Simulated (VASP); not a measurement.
The system is SiF4.

```xyz
10
Lattice="-2.7050 2.7050 2.7050 2.7050 -2.7050 2.7050 5.4100 5.4100 0.0000" Properties=species:S:1:pos:R:3 pbc="T T T"
Si    2.7845    7.7799    2.5016
Si    2.7845    2.3699    2.5016
F     0.9106    1.0143    0.9814
F     3.6156    3.7193    3.6864
F     0.9106   -0.8467    4.5303
F     3.6156    1.8583    1.8253
F     1.7546    1.8583    3.6864
F     4.4596    4.5633    0.9814
F     1.7546   -1.6907    1.8253
F     1.7546    3.7193    1.8253
```

The cell isn't the ideal one: atoms moved 0.5 Å in one direction.

Base run:

| Item | Value |
| --- | --- |
| Program | VASP 6.6.1 |
| Functional | PW91 |
| Potentials or basis | VASP PAW PBE potentials, release 64 (Si, F) |
| Cutoff | 520 eV |
| k mesh | 5 × 5 × 3 |
| Occupations | fermi-dirac, width 0.05 eV |
| Spin | no spin polarisation |

Its results: band gap on the k mesh 4.62 eV; pressure 20.2 GPa; largest force 47.567 eV/Å.

Problem. After a change of settings the same cell gave: band gap on the k mesh 4.72 eV; pressure 22.6 GPa; largest force 48.123 eV/Å. Which change was it?
A. functional from PW91 to PBEsol
B. functional from PW91 to SCAN
C. functional from PW91 to r2SCAN
D. functional from PW91 to RPBE

Solution. D.

RPBE binds less tightly than PW91, so the same cell stands under more pressure.

Caveats: the PAW data sets were made with another functional, which shifts forces and pressure a little.

Runs at the PBE level aren't shown here.

Time and hardware: 10 timed runs behind this (inputs of 10 atoms) took 5.6 to 20 min of wall time each (median 6.6 min), on one MPI rank of Intel Xeon Platinum 8488C (Sapphire Rapids). Of these: PW91 band structure, 5.6 min; PBEsol band structure, 6.7 min; RPBE band structure, 7.9 min; r2SCAN band structure, 19 min; SCAN band structure, 20 min. Each time covers all that its run computed. The hosts were shared, so the times are rough.
